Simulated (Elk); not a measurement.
## Band structure of GdBi

```
Gd Bi
1.0
     0.00000    3.19415    3.19415
     3.19415    0.00000    3.19415
     3.19415    3.19415    0.00000
Gd Bi
1 1
Direct
  0.00000 0.00000 0.00000
  0.50000 0.50000 0.50000
```

Atoms are numbered in the order listed.

Conventional cell: a = 6.388 Å, b = 6.388 Å, c = 6.388 Å, α = 90.00°, β = 90.00°, γ = 90.00°. Gd (atom 1) is surrounded by 6 Bi at 3.19 Å. Bi (atom 2) has 6 Gd at 3.19 Å as nearest neighbours.

Structure from Materials Project entry mp-614481 (possibly hypothetical), not relaxed further.

Semilocal functionals without a Hubbard term describe localised f shells poorly; where the shell is localised, the real material differs.

Runs of this kind can end on a higher state of the open shell or of the magnetic order, so this needn't be the ground state of the method.

No spin–orbit coupling, which matters for the heavy atoms here.

Theory: DFT, PBE, all-electron APW+lo, Dirac cores, scalar-relativistic bands in Elk 11.2.3 with local patches.

The runs use a Γ-centred 8×8×8 k mesh, Fermi–Dirac smearing of 0.0544 eV, R·Kmax = 8 on the mean sphere radius, lmax = 10, spin-polarised from start moments Gd1 up, ending with a cell moment of 6.93 μB; no run of a second program bears this one out, and levels, gaps and moments can depend on Elk's basis and start.

Points in fractions of the reciprocal vectors of this cell: Γ (0, 0, 0), X (0.5, 0, 0.5), U (0.625, 0.25, 0.625), K (0.375, 0.375, 0.75), L (0.5, 0.5, 0.5), W (0.5, 0.25, 0.75). The path joins them by straight lines in the order Γ–X–U–K–Γ–L–W–X; legs that retrace an earlier one aren't tabulated. Energies are in eV from the Fermi level.

**Question.** Metal or insulator at this level of theory?

**Answer.** No gap opens: metallic or semimetallic.

**Question.** Tabulate bands 11 to 16 of the spin-down channel, counted from the lowest band of the run, along the path.

**Answer.** 
| k (1/Å) | point | band 11 | band 12 | band 13 | band 14 | band 15 | band 16 |
| --- | --- | --- | --- | --- | --- | --- | --- |
| 0.00 | Γ | -0.22 | -0.22 | -0.22 | 0.21 | 0.36 | 0.36 |
| 0.09 |  | -0.34 | -0.23 | -0.23 | 0.21 | 0.36 | 0.36 |
| 0.19 |  | -0.74 | -0.28 | -0.27 | 0.21 | 0.35 | 0.35 |
| 0.28 |  | -1.31 | -0.34 | -0.34 | 0.21 | 0.33 | 0.34 |
| 0.37 |  | -1.85 | -0.42 | -0.42 | 0.21 | 0.32 | 0.33 |
| 0.47 |  | -2.26 | -0.50 | -0.50 | 0.21 | 0.31 | 0.31 |
| 0.56 |  | -2.50 | -0.56 | -0.56 | 0.21 | 0.30 | 0.30 |
| 0.66 |  | -2.57 | -0.61 | -0.61 | 0.20 | 0.29 | 0.29 |
| 0.75 |  | -2.52 | -0.64 | -0.64 | 0.19 | 0.29 | 0.29 |
| 0.84 |  | -2.41 | -0.65 | -0.65 | 0.18 | 0.27 | 0.28 |
| 0.94 |  | -2.33 | -0.66 | -0.66 | 0.17 | 0.27 | 0.27 |
| 0.98 | X | -2.31 | -0.66 | -0.66 | 0.16 | 0.27 | 0.27 |
| 1.03 |  | -2.31 | -0.71 | -0.67 | 0.17 | 0.27 | 0.27 |
| 1.11 |  | -2.29 | -1.06 | -0.72 | 0.21 | 0.27 | 0.27 |
| 1.20 |  | -2.24 | -1.54 | -0.83 | 0.23 | 0.27 | 0.28 |
| 1.29 |  | -2.17 | -2.02 | -0.96 | 0.24 | 0.26 | 0.28 |
| 1.33 | U | -2.25 | -2.12 | -1.03 | 0.24 | 0.26 | 0.28 |
| 1.38 |  | -2.32 | -2.09 | -1.07 | 0.25 | 0.26 | 0.28 |
| 1.47 |  | -2.45 | -1.98 | -1.22 | 0.25 | 0.26 | 0.28 |
| 1.56 |  | -2.53 | -1.87 | -1.39 | 0.25 | 0.26 | 0.28 |
| 1.66 |  | -2.55 | -1.83 | -1.45 | 0.25 | 0.26 | 0.28 |
| 1.75 |  | -2.50 | -1.92 | -1.31 | 0.25 | 0.26 | 0.28 |
| 1.84 |  | -2.39 | -2.04 | -1.14 | 0.25 | 0.26 | 0.28 |
| 1.93 | K | -2.25 | -2.12 | -1.03 | 0.24 | 0.26 | 0.28 |
| 2.03 |  | -2.66 | -1.99 | -1.17 | 0.25 | 0.26 | 0.28 |
| 2.12 |  | -2.93 | -1.83 | -1.26 | 0.25 | 0.26 | 0.29 |
| 2.22 |  | -3.05 | -1.64 | -1.30 | 0.24 | 0.26 | 0.29 |
| 2.31 |  | -2.98 | -1.41 | -1.26 | 0.24 | 0.27 | 0.30 |
| 2.41 |  | -2.74 | -1.15 | -1.15 | 0.23 | 0.28 | 0.31 |
| 2.50 |  | -2.35 | -0.97 | -0.87 | 0.22 | 0.29 | 0.32 |
| 2.60 |  | -1.83 | -0.75 | -0.61 | 0.21 | 0.31 | 0.33 |
| 2.69 |  | -1.25 | -0.52 | -0.41 | 0.21 | 0.33 | 0.34 |
| 2.79 |  | -0.69 | -0.34 | -0.29 | 0.21 | 0.34 | 0.35 |
| 2.88 |  | -0.32 | -0.25 | -0.23 | 0.21 | 0.36 | 0.36 |
| 2.98 | Γ | -0.22 | -0.22 | -0.22 | 0.21 | 0.36 | 0.36 |
| 3.07 |  | -0.31 | -0.24 | -0.24 | 0.21 | 0.35 | 0.36 |
| 3.16 |  | -0.63 | -0.31 | -0.31 | 0.21 | 0.34 | 0.35 |
| 3.25 |  | -1.16 | -0.44 | -0.44 | 0.21 | 0.33 | 0.33 |
| 3.34 |  | -1.76 | -0.63 | -0.63 | 0.21 | 0.32 | 0.32 |
| 3.43 |  | -2.35 | -0.85 | -0.85 | 0.21 | 0.31 | 0.31 |
| 3.51 |  | -2.87 | -1.05 | -1.05 | 0.21 | 0.29 | 0.30 |
| 3.60 |  | -3.29 | -1.22 | -1.22 | 0.21 | 0.28 | 0.28 |
| 3.69 |  | -3.59 | -1.34 | -1.34 | 0.22 | 0.27 | 0.28 |
| 3.78 |  | -3.75 | -1.40 | -1.40 | 0.22 | 0.27 | 0.27 |
| 3.83 | L | -3.77 | -1.41 | -1.41 | 0.22 | 0.27 | 0.27 |
| 3.87 |  | -3.76 | -1.41 | -1.40 | 0.22 | 0.27 | 0.27 |
| 3.97 |  | -3.67 | -1.46 | -1.38 | 0.22 | 0.27 | 0.27 |
| 4.06 |  | -3.50 | -1.54 | -1.35 | 0.23 | 0.27 | 0.27 |
| 4.15 |  | -3.25 | -1.64 | -1.32 | 0.24 | 0.27 | 0.28 |
| 4.25 |  | -2.94 | -1.73 | -1.34 | 0.25 | 0.27 | 0.28 |
| 4.34 |  | -2.60 | -1.81 | -1.44 | 0.25 | 0.26 | 0.28 |
| 4.43 |  | -2.24 | -1.86 | -1.63 | 0.25 | 0.26 | 0.28 |
| 4.52 | W | -1.93 | -1.88 | -1.88 | 0.26 | 0.26 | 0.29 |
| 4.61 |  | -2.03 | -1.84 | -1.69 | 0.25 | 0.26 | 0.28 |
| 4.70 |  | -2.15 | -1.60 | -1.46 | 0.24 | 0.27 | 0.28 |
| 4.79 |  | -2.23 | -1.26 | -1.19 | 0.23 | 0.27 | 0.28 |
| 4.88 |  | -2.29 | -0.91 | -0.91 | 0.21 | 0.27 | 0.27 |
| 4.97 |  | -2.31 | -0.69 | -0.69 | 0.17 | 0.27 | 0.27 |
| 5.02 | X | -2.31 | -0.66 | -0.66 | 0.16 | 0.27 | 0.27 |

The Elk run behind this (2 atoms in its input) took 5.1 min on one thread (processor not recorded). Launch command: `OMP_NUM_THREADS=1 elk`.
